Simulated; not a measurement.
# Sensitivity of the gradients in AlCuCl4 to the input

This input was run with an electronic-structure code:

```yaml
crystal:
  lattice:
    - [5.43511276, 0.0, 0.0]
    - [0.0, 5.43511276, 0.0]
    - [0.0, 0.0, 9.97693899]
  atoms:
    - { symbol: Al, position: [0.0, 0.5, 0.25] }
    - { symbol: Al, position: [0.5, 0.0, 0.75] }
    - { symbol: Cu, position: [0.0, 0.0, 0.0] }
    - { symbol: Cu, position: [0.0, 0.0, 0.5] }
    - { symbol: Cl, position: [0.27170175, 0.23288343, 0.87248764] }
    - { symbol: Cl, position: [0.72829825, 0.76711657, 0.87248764] }
    - { symbol: Cl, position: [0.23288343, 0.27170175, 0.37248764] }
    - { symbol: Cl, position: [0.27170175, 0.76711657, 0.62751236] }
    - { symbol: Cl, position: [0.72829825, 0.23288343, 0.62751236] }
    - { symbol: Cl, position: [0.23288343, 0.72829825, 0.12751236] }
    - { symbol: Cl, position: [0.76711657, 0.27170175, 0.12751236] }
    - { symbol: Cl, position: [0.76711657, 0.72829825, 0.37248764] }
kpoints:
  mp_grid: { grid: [5, 5, 3] }
scf:
  occupations: { method: fermi_dirac, width: 0.02 }
hamiltonian:
  xc: pbe
  pseudopotentials: { kind: paw }
  hubbard: { sites: [{ species: Cu, l: d, u_eff: 6.0 }], double_counting: fll }
output:
  forces: true
  stress: true
  populations: true
  efg:
    quadrupole_moments_barn: { Al: 0.1466, Cu: -0.22, Cl: -0.08112 }
    contact_densities: true
```

```sh
dft run input.yaml --threads 1 --pin off --max-ram 2560MiB --backend cpu --events-out ev --progress --plain --runs-dir out
```

It converged. Of its output the block on the nuclei alone is shown, without the SCF iterations, energies, forces and stress (one atom of each set):

```
--- PAW observables at the nuclei: V_zz in 10²¹ V/m², potentials from the cell's mean, atoms counted from 1 ---
  atom   1  Al V_zz =    -0.155407   η = 0.3964   by run symmetry: allowed   C_q = -0.5509 MHz
            electrostatic potential = -1223.151765 V   contact ρ = 10081.614883 e/Å³
  atom   3  Cu V_zz =    -0.078829   η = 0.0000   by run symmetry: allowed   C_q = +0.4193 MHz
            electrostatic potential = -3751.894418 V   contact ρ = 147533.588541 e/Å³
  atom   5  Cl V_zz =   +12.061404   η = 0.7986   by run symmetry: allowed   C_q = -23.6581 MHz
            electrostatic potential = -1772.408424 V   contact ρ = 24094.722645 e/Å³
```

**Question.** Can these gradients be trusted, and how do they compare with a run on standard settings?

**Answer.** Yes, as results of these settings. Against the standard input the change is `hamiltonian.hubbard`: not typed → {sites: [{species: Cu, l: d, u_eff: 6.0}], double_counting: fll}. A site carries the number of its first atom; V_zz in 10²¹ V/m².

```
site  atom  V_zz standard  η standard  V_zz here  η here
  Al     1          -0.11        0.54      -0.16    0.40
  Cu     3          -0.40        0.00     -0.079    0.00
  Cl     5          12.00        0.83      12.06    0.80
```

The largest change of V_zz is on Cu, from -0.40 to -0.079. On Al V_xx and V_yy change places (or their axes turn by over 50°), so the two values of η hide a larger change. SCF iterations: 9 and 10.

Time and hardware: of two timed runs behind this (inputs of 12 atoms), the shorter took 34 s of wall time and the longer 38 s, on one thread of Arm Neoverse V1. The hosts were shared, and the program was a development build.
